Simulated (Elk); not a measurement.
**Density of states of TbMg**

```cif
data_structure
_symmetry_space_group_name_H-M 'Pm-3m'
_symmetry_Int_Tables_number 221
_cell_length_a 3.7989
_cell_length_b 3.7989
_cell_length_c 3.7989
_cell_angle_alpha 90.000
_cell_angle_beta 90.000
_cell_angle_gamma 90.000
_cell_volume 54.82
loop_
_atom_site_label
_atom_site_type_symbol
_atom_site_symmetry_multiplicity
_atom_site_Wyckoff_symbol
_atom_site_fract_x
_atom_site_fract_y
_atom_site_fract_z
_atom_site_occupancy
Tb1 Tb 1 b 0.50000 0.50000 0.50000 1
Mg1 Mg 1 a 0.00000 0.00000 0.00000 1
```

The runs use the primitive cell with vectors (3.799, 0.000, 0.000), (0.000, 3.799, 0.000), (0.000, 0.000, 3.799) Å, to which the k mesh refers.

The cell is the one relaxed in the Materials Project (mp-1635), not relaxed further here; entries there can be hypothetical.

Semilocal functionals without a Hubbard term describe localised f shells poorly; where the shell is localised, the real material differs.

Runs of this kind can end on a higher state of the open shell or of the magnetic order, so this needn't be the ground state of the method.

Spin–orbit coupling is left out, though it moves levels of the heavy atoms by tenths of an eV or more.

All numbers below come from DFT, PBE, all-electron APW+lo, Dirac cores, scalar-relativistic bands (Elk 11.2.3 with local patches).

Settings: a Γ-centred 9×9×9 k mesh, Fermi–Dirac smearing of 0.0544 eV, R·Kmax = 8 on the mean sphere radius, lmax = 10, spin-polarised from start moments Tb1 up, ending with a cell moment of 6.13 μB; local orbitals for empty d or f shells were added to the species files; no run of a second program bears this one out, and levels, gaps and moments can depend on Elk's basis and start.

Task: Which of the resolved shells contributes most within 0.3 eV of the Fermi level?

Result: Tb f, with 75 % of all states there; Tb d follows with 7 %.

Task: Where is the centre of the filled Tb f states between -15 eV and the top of the filled states?

Result: -3.31 eV from the Fermi level.

Task: Tabulate the density of states.

Result: States per eV and cell, averaged over 0.4 eV, from -5.9 to 5.9 eV, with energies (bin centres) from the Fermi level; empty bins are left out. The partial columns, the largest 4 alone, are parts inside the muffin-tin spheres by angular momentum, or the part between the spheres (interstitial), summed over atoms of an element and both spins.
```csv
E (eV),spin-up,spin-down,Tb f,interstitial,Tb d,Mg p
-5.8,0.02,0.00,0.00,0.01,0.00,0.00
-5.4,0.07,0.02,0.00,0.07,0.00,0.00
-5.0,0.12,0.08,0.00,0.14,0.00,0.00
-4.7,0.19,0.12,0.03,0.21,0.00,0.00
-4.3,5.03,0.16,4.76,0.32,0.01,0.01
-3.9,9.01,0.20,8.67,0.40,0.01,0.01
-3.5,4.78,0.25,4.44,0.43,0.02,0.01
-3.1,0.55,0.37,0.08,0.58,0.05,0.02
-2.7,0.54,0.55,0.01,0.72,0.11,0.02
-2.3,0.40,0.52,0.01,0.60,0.12,0.02
-2.0,0.38,0.32,0.01,0.46,0.09,0.03
-1.6,0.46,0.33,0.01,0.53,0.10,0.04
-1.2,0.88,0.46,0.03,0.87,0.22,0.08
-0.8,0.87,1.03,0.13,1.15,0.35,0.12
-0.4,0.84,1.69,0.87,1.06,0.40,0.10
0.0,1.13,5.18,4.52,1.13,0.46,0.10
0.4,0.72,7.52,6.60,1.01,0.47,0.08
0.7,0.60,6.15,5.08,0.99,0.51,0.08
1.1,1.00,1.03,0.50,0.81,0.59,0.05
1.5,0.90,0.56,0.04,0.71,0.58,0.04
1.9,1.43,1.06,0.06,1.16,1.05,0.08
2.3,1.47,1.07,0.05,1.16,1.12,0.07
2.7,1.14,1.40,0.05,1.15,1.11,0.07
3.1,0.66,1.36,0.03,0.91,0.91,0.04
3.4,0.44,1.10,0.03,0.66,0.71,0.02
3.8,0.24,0.61,0.02,0.35,0.41,0.01
4.2,0.18,0.44,0.01,0.25,0.29,0.02
4.6,0.44,0.30,0.02,0.29,0.32,0.03
5.0,1.03,0.25,0.02,0.44,0.64,0.06
5.4,1.07,0.37,0.03,0.49,0.73,0.06
5.8,1.07,0.62,0.04,0.64,0.72,0.07
```

Run time: the Elk run behind this (2 atoms in its input) took 5.1 min of wall time on one thread of Arm Neoverse N1. Command: `OMP_NUM_THREADS=1 elk`. The host was shared, so the time is rough.
